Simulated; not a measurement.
# CsHgF3: energy along a strain

CsHgF3, Pm-3m, a = 4.570 Å (as given, not relaxed at this level: 0.0 GPa). The structure is a COD entry; whether it is the stable form wasn't checked. The program: PBEsol, PAW, 420 eV, Γ-centred 8×8×8 mesh on 5 atoms, Gaussian smearing 0.05 eV; no spin polarisation. Cell vectors (Å): 4.570 0.000 0.000; 0.000 4.570 0.000; 0.000 0.000 4.570. The cell is strained by x per cent times the pattern (1 1 0 0 0 0) in the order xx yy zz yz xz xy (engineering shears), with fractional coordinates held. y is the free energy over the start, V0 = 19.089 Å³/atom. Points with a strain past 8.5 % were computed too (5) and aren't used here.

```
x (%) y (meV/atom)
-7.50             ?
-3.75         26.63
 0.00          0.00
 3.75         19.04
 7.50         67.13
```

Task: Fit y = c2 x² + c3 x³ to the other rows, get the stiffness along the pattern, and predict the missing energy.

Result: Least squares on the rows shown. y = 1.6452 x² − 0.060587 x³. The clamped-ion stiffness p·C·p = 2 × 16.45 eV × 160.2 / 19.089 Å³ = 276 GPa. At x = -7.50 the fit asked for gives 118.10 meV/atom. The run gave 123.67 meV/atom, so the fit is 5.57 meV/atom too low, 4.5 % of the span of the series, against an rms of 0.55 meV/atom on the fitted rows. The row lies outside the fitted range. With a term in x⁴ added, a fit to the same known rows (none to spare) predicts 127.85 meV/atom, a smaller miss on the other side.

Spin–orbit coupling is left out, which can shift energies with elements as heavy as these.

Symmetry holds off the tilts and polar distortions that many cubic perovskites undergo.

Time and hardware: 10 of the runs behind this (PBEsol single point; inputs of 5 atoms) took 4.3 to 11 s of wall time each (median 8.4 s), on one thread (processor not recorded). Launch command: `dft run input.yaml --threads 1 --pin off --max-ram 1228MiB --backend cpu --events-out ev --progress --plain --runs-dir out`. The program was a development build.
